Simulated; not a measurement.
## Nb2N under changes of volume

One of the cells (13.977 Å³/atom); the others are scaled copies at fixed shape and fractional positions:

```
Nb N
1.0
     3.15742    0.00000    0.00000
    -1.57871    2.73441    0.00000
     0.00000    0.00000    4.85669
Nb N
2 1
Direct
  0.33333 0.66667 0.74758
  0.66667 0.33333 0.25242
  0.00000 0.00000 0.50000
```

The cell comes from a database or a generator and needn't be the stable form of this composition.

```yaml
Program: an electronic-structure code
Functional: PBE
Potentials_or_basis: built-in PAW
Cutoff: "420 eV (not typed: the program's choice for these potentials)"
k_mesh: 10 × 10 × 6
Occupations: fermi-dirac, width 0.05 eV
Spin: no spin polarisation
```

```csv
volume (Å³/atom),energy over the lowest point (meV/atom),pressure (GPa),largest force (eV/Å)
13.138,25.79,13.6,0.249
13.418,?,?,?
13.697,0.00,1.7,0.089
13.977,1.59,-3.4,0.237
14.257,11.54,-7.9,0.372
14.536,28.96,-12.0,0.496
14.816,53.12,-15.6,0.610
```

Problem. What does the run at 13.418 Å³/atom give?

Solution. Energy over the lowest point 7.72 meV/atom; pressure 7.3 GPa; largest force 0.073 eV/Å.

Worked out: A Birch-Murnaghan fit of order 3 (a polynomial in V^(-2/3)) to the other rows has its minimum at 13.79 Å³/atom with B0 = V·E''(V) = 254 GPa and B' = 4.4 at fixed shape and positions, which overstates the stiffness. It gives 7.69 meV/atom at 13.418 Å³/atom, against the run's 7.72, and -dE/dV = 7.3 GPa, against 7.3.

Energies are extrapolated to zero smearing.

Time and hardware: 7 timed runs behind this (PBE single point; inputs of 3 atoms) took 1.4 to 2 s of wall time each (median 1.5 s), on 2 threads of Intel Xeon at 2.7 GHz. Launch command: `dft run input.yaml --threads 2 --pin off --max-ram 5120MiB --backend cpu --events-out ev --progress --plain --runs-dir out`. The hosts were shared with other jobs. The program was a development build.
